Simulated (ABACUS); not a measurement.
Here is an ABACUS 3.10.1 calculation.

INPUT

```
INPUT_PARAMETERS
suffix              BeSe
calculation         scf
basis_type          lcao
pseudo_dir          ./
orbital_dir         ./
symmetry            1
dft_functional      pbe
ecutwfc             100
pseudo_rcut         10
nspin               1
nbands              14
ks_solver           genelpa
smearing_method     fd
smearing_sigma      0.00367493
scf_thr             1e-07
scf_nmax            100
mixing_type         broyden
mixing_beta         0.7
cal_force           1
cal_stress          1
out_mul             1
out_chg             1
out_pot             2
out_elf             1
```

STRU

```
ATOMIC_SPECIES
Se 78.9710 Se.upf
Be 9.0122 Be.upf

NUMERICAL_ORBITAL
Se_confined-atom_7au_2s2p2d.orb
Be_confined-atom_7au_3s1p.orb

LATTICE_CONSTANT
1.8897261246

LATTICE_VECTORS
0.0000000000 2.5350000000 2.5350000000
2.5350000000 0.0000000000 2.5350000000
2.5350000000 2.5350000000 0.0000000000

ATOMIC_POSITIONS
Direct

Se
0.0
1
0.7500000000 0.7500000000 0.7500000000 1 1 1

Be
0.0
1
0.0000000000 0.0000000000 0.0000000000 1 1 1
```

The input KPT:

```
K_POINTS
0
Gamma
9 9 9 0 0 0
```

Potentials or basis: PseudoDojo NC SR 0.4.1 PBE standard, DZP LCAO (the cutoffs set its grid).

Run with:

```console
$ OMP_NUM_THREADS=1 mpirun -np 4 abacus > log
```

(1) Estimate the pressure.

(2) What does it give for the band gap on the k mesh?

(3) Estimate the Mulliken charges.

## Answers

(1) 7.4 GPa.

(2) 3.10 eV, indirect (least direct gap 4.89 eV).

(3) Se -0.31; Be +0.31 e.

Caveat: the atomic orbitals were generated for these runs and aren't a published set; an odd mesh through Γ misses points on the zone boundary, where band edges often lie; the basis of atomic orbitals isn't converged, which shifts pressures, moduli and gaps.

Cost: the PBE single point behind this (2 atoms in its input) needed 3.4 s of wall time on 4 MPI ranks of AMD EPYC 7B13 (Zen 3). The host was shared with other jobs.
